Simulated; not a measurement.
VO2:

```
CELL_PARAMETERS angstrom
5.43648 0.00000 0.00000
0.00000 4.50496 0.00000
-2.03680 0.00000 5.03763
ATOMIC_POSITIONS crystal
V 0.24917 0.00422 0.24518
V 0.75083 0.50422 0.25482
V 0.75083 0.99578 0.75482
V 0.24917 0.49578 0.74518
O 0.40081 0.29863 0.10095
O 0.59919 0.79863 0.39905
O 0.59919 0.70137 0.89905
O 0.40081 0.20137 0.60095
O 0.10015 0.79831 0.90094
O 0.89985 0.29831 0.59906
O 0.89985 0.20169 0.09906
O 0.10015 0.70169 0.40094
```

The cell is a database's computed one.

```yaml
Program: an electronic-structure code
Task: relaxation of cell and atoms
Functional: PBEsol
Dispersion: D4
Potentials_or_basis: built-in PAW
Cutoff: "420 eV (not typed: the program's choice for these potentials)"
k_mesh: 5 × 6 × 5
Occupations: fermi-dirac, width 0.05 eV
Spin: collinear spin, ferromagnetic start
Starting_moments: "[2.0, 2.0, 2.0, 2.0, 0.0, 0.0, 0.0, 0.0, 0.0, 0.0, 0.0, 0.0] μB"
```

At the start: volume 10.28 Å³/atom.

**Question.** How do energy, volume and symmetry change on relaxing?

**Answer.** It ends after 11 steps and the volume is 9.52 Å³/atom (-7.4 %); space group P4_2/mnm (No. 136, to 0.05 Å); moment 3.89 μB per cell.

Step by step:
| step | energy change (eV) | largest force (eV/Å) | volume (Å³) |
| --- | --- | --- | --- |
| 1 | 0.0000 | 0.3343 | 123.38 |
| 2 | -0.8423 | 0.5149 | 117.54 |
| 3 | -1.0453 | 0.1263 | 113.01 |
| 4 | -1.0623 | 0.1169 | 114.23 |
| 5 | -1.0637 | 0.0536 | 114.38 |
| 6 | -1.0640 | 0.0485 | 114.46 |
| 7 | -1.0675 | 0.0054 | 114.43 |
| 8 | -1.0678 | 0.0024 | 114.39 |
| 9 | -1.0444 | 0.0024 | 114.39 |
| 10 | -1.0459 | 0.0008 | 114.21 |
| 11 | -1.0450 | 0.0009 | 114.21 |

Final structure:
```yaml
crystal:
  lattice:
    - [5.31087, 0.00000, -0.21245]
    - [0.00000, 4.52080, 0.00000]
    - [-2.18660, 0.00000, 4.84448]
  atoms:
    - { symbol: V, position: [0.25000, 0.00001, 0.25001] }
    - { symbol: V, position: [0.75000, 0.50001, 0.24999] }
    - { symbol: V, position: [0.75000, 0.99999, 0.74999] }
    - { symbol: V, position: [0.25000, 0.49999, 0.75001] }
    - { symbol: O, position: [0.39937, 0.29860, 0.10063] }
    - { symbol: O, position: [0.60063, 0.79860, 0.39937] }
    - { symbol: O, position: [0.60063, 0.70140, 0.89937] }
    - { symbol: O, position: [0.39937, 0.20140, 0.60063] }
    - { symbol: O, position: [0.10063, 0.79859, 0.89937] }
    - { symbol: O, position: [0.89937, 0.29859, 0.60063] }
    - { symbol: O, position: [0.89937, 0.20141, 0.10063] }
    - { symbol: O, position: [0.10063, 0.70141, 0.39937] }
```

Caveat: the plane-wave basis is chosen anew once the cell has moved, so the energies of steps on either side of that aren't comparable; the pressure holds a Pulay correction of +0.9 GPa for the finite cutoff; the PAW data sets come from PBE, with cores solved anew for the run's functional, which leaves a small shift of forces and pressure.

Timing: the PBEsol+D4 cell relaxation behind this (12 atoms in its input) took 5 min of wall time on 4 threads of Intel Xeon at 2.5 GHz (Skylake/Cascade Lake), with a peak memory of 1 GiB. The command was `dft run input.yaml --threads 4 --pin off --max-ram 11264MiB --backend cpu --events-out ev --progress --plain --runs-dir out`. The host was shared, so the time is rough. The program was a development build.
